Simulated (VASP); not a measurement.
BaH2:

```xyz
12
Lattice="6.8428 0.0000 0.0000 0.0000 4.1783 0.0000 0.0000 0.0000 7.8908" Properties=species:S:1:pos:R:3 pbc="T T T"
Ba    5.2041    1.0446    3.0546
Ba    1.6387    3.1337    4.8361
Ba    1.7827    1.0446    0.8908
Ba    5.0601    3.1337    7.0000
H     3.6141    1.0446    5.3722
H     3.2287    3.1337    2.5186
H     0.1927    1.0446    6.4639
H     6.6501    3.1337    1.4268
H     2.4286    3.1337    7.3260
H     4.4142    1.0446    0.5647
H     5.8500    3.1337    4.5101
H     0.9928    1.0446    3.3806
```

The cell comes from a database or a generator and needn't be the stable form of this composition.

Base run:

- Program: VASP 6.6.1
- Functional: r2SCAN
- Potentials or basis: VASP PAW PBE potentials, release 64 (Ba_sv, H)
- Cutoff: 520 eV
- k mesh: 3 × 5 × 3
- Occupations: fermi-dirac, width 0.02 eV
- Spin: no spin polarisation

Its results: band gap on the k mesh 3.35 eV, indirect (least direct gap 3.85 eV); pressure -0.1 GPa; largest force 0.013 eV/Å.

Q: The run is repeated on the same cell with these changes: functional from r2SCAN to PBE. What comes out?

A: Band gap on the k mesh 2.92 eV, indirect (least direct gap 3.41 eV); pressure -0.1 GPa; largest force 0.022 eV/Å.

r2SCAN gives the wider gap, since meta-GGAs in the generalised Kohn-Sham scheme recover part of the derivative discontinuity.

Caveats: spin-orbit coupling is left out, which moves the levels of the heavy elements; an odd mesh through Γ misses points on the zone boundary, where band edges often lie; the PAW data sets were made with another functional, which shifts forces and pressure a little (some runs).

Time and hardware: of two timed runs behind this (inputs of 12 atoms), the shorter needed 2.2 min of wall time and the longer 7.2 min, on one MPI rank of Intel Xeon Platinum 8488C (Sapphire Rapids). Launch command: `mpirun -np 1 vasp_std > vasp.out`. The hosts were shared, so the times are rough.
